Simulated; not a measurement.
What does the program print for the nuclei with this input?

The cell is a computed structure from the Materials Project (it need not be an observed phase), atoms as given.

```yaml
crystal:
  lattice:
    - [-4.0637526701, 4.0637526701, 4.0637526701]
    - [4.0637526701, -4.0637526701, 4.0637526701]
    - [4.0637526701, 4.0637526701, -4.0637526701]
  atoms:
    - { symbol: Be, position: [0.50439541, 0.76471632, 0.53093266] }
    - { symbol: Be, position: [0.23967909, 0.76621634, 0.73528368] }
    - { symbol: Be, position: [0.97346275, 0.96906734, 0.73378366] }
    - { symbol: Be, position: [0.96906734, 0.73378366, 0.97346275] }
    - { symbol: Be, position: [0.52653725, 0.26032091, 0.99560459] }
    - { symbol: Be, position: [0.53093266, 0.50439541, 0.76471632] }
    - { symbol: Be, position: [0.76471632, 0.53093266, 0.50439541] }
    - { symbol: Be, position: [0.73528368, 0.23967909, 0.76621634] }
    - { symbol: Be, position: [0.26032091, 0.99560459, 0.52653725] }
    - { symbol: Be, position: [0.73378366, 0.97346275, 0.96906734] }
    - { symbol: Be, position: [0.99560459, 0.52653725, 0.26032091] }
    - { symbol: Be, position: [0.76621634, 0.73528368, 0.23967909] }
    - { symbol: Be, position: [0.49560459, 0.23528368, 0.46906734] }
    - { symbol: Be, position: [0.76032091, 0.23378366, 0.26471632] }
    - { symbol: Be, position: [0.02653725, 0.03093266, 0.26621634] }
    - { symbol: Be, position: [0.03093266, 0.26621634, 0.02653725] }
    - { symbol: Be, position: [0.47346275, 0.73967909, 0.00439541] }
    - { symbol: Be, position: [0.46906734, 0.49560459, 0.23528368] }
    - { symbol: Be, position: [0.23528368, 0.46906734, 0.49560459] }
    - { symbol: Be, position: [0.26471632, 0.76032091, 0.23378366] }
    - { symbol: Be, position: [0.73967909, 0.00439541, 0.47346275] }
    - { symbol: Be, position: [0.26621634, 0.02653725, 0.03093266] }
    - { symbol: Be, position: [0.00439541, 0.47346275, 0.73967909] }
    - { symbol: Be, position: [0.23378366, 0.26471632, 0.76032091] }
    - { symbol: "N", position: [0.22875652, 0.75, 0.97875652] }
    - { symbol: "N", position: [0.97875652, 0.22875652, 0.75] }
    - { symbol: "N", position: [0.25, 0.52124348, 0.27124348] }
    - { symbol: "N", position: [0.52124348, 0.27124348, 0.25] }
    - { symbol: "N", position: [0.75, 0.97875652, 0.22875652] }
    - { symbol: "N", position: [0.27124348, 0.25, 0.52124348] }
    - { symbol: "N", position: [0.77124348, 0.25, 0.02124348] }
    - { symbol: "N", position: [0.02124348, 0.77124348, 0.25] }
    - { symbol: "N", position: [0.75, 0.47875652, 0.72875652] }
    - { symbol: "N", position: [0.47875652, 0.72875652, 0.75] }
    - { symbol: "N", position: [0.25, 0.02124348, 0.77124348] }
    - { symbol: "N", position: [0.72875652, 0.75, 0.47875652] }
    - { symbol: "N", position: [0.5, 0.0, 0.5] }
    - { symbol: "N", position: [0.0, 0.5, 0.5] }
    - { symbol: "N", position: [0.0, 0.0, 0.0] }
    - { symbol: "N", position: [0.5, 0.5, 0.0] }
kpoints:
  mp_grid: { grid: [5, 5, 5] }
scf:
  occupations: { method: fermi_dirac, width: 0.02 }
hamiltonian:
  xc: pbe
  pseudopotentials: { kind: paw }
output:
  forces: true
  stress: true
  populations: true
  efg:
    quadrupole_moments_barn: { Be: 0.05288, "N": 0.02044 }
    contact_densities: true
```

```sh
dft run input.yaml --threads 1 --pin off --max-ram 2560MiB --backend cpu --events-out ev --progress --plain --runs-dir out
```

Of the output, the block on the nuclei alone is shown; the set-up, the SCF iterations, energies, forces and stress are cut. One atom of each set with nearly equal values is shown.

```
--- PAW observables at the nuclei: V_zz in 10²¹ V/m², potentials from the cell's mean, atoms counted from 1 ---
  atom   1  Be V_zz =    -0.256519   η = 0.9393   by run symmetry: allowed   C_q = -0.3280 MHz
            electrostatic potential = -244.290339 V   contact ρ = 238.613415 e/Å³
  atom  25  N  V_zz =    +0.578123   η = 0.2562   by run symmetry: allowed   C_q = +0.2857 MHz
            electrostatic potential = -515.729990 V   contact ρ = 1411.569003 e/Å³
  atom  37  N  V_zz =    -1.216643   η = 0.0000   by run symmetry: allowed   C_q = -0.6013 MHz
            electrostatic potential = -515.718165 V   contact ρ = 1411.558605 e/Å³
```

The run took 40 s of wall time (40 s of CPU time) and 0.65 GiB at its peak, on 1 thread of Arm Neoverse V1 (aarch64; 8 cores open to the job, memory cap 2.5 GiB, no GPU), a shared host with a load of 0.6 a core.
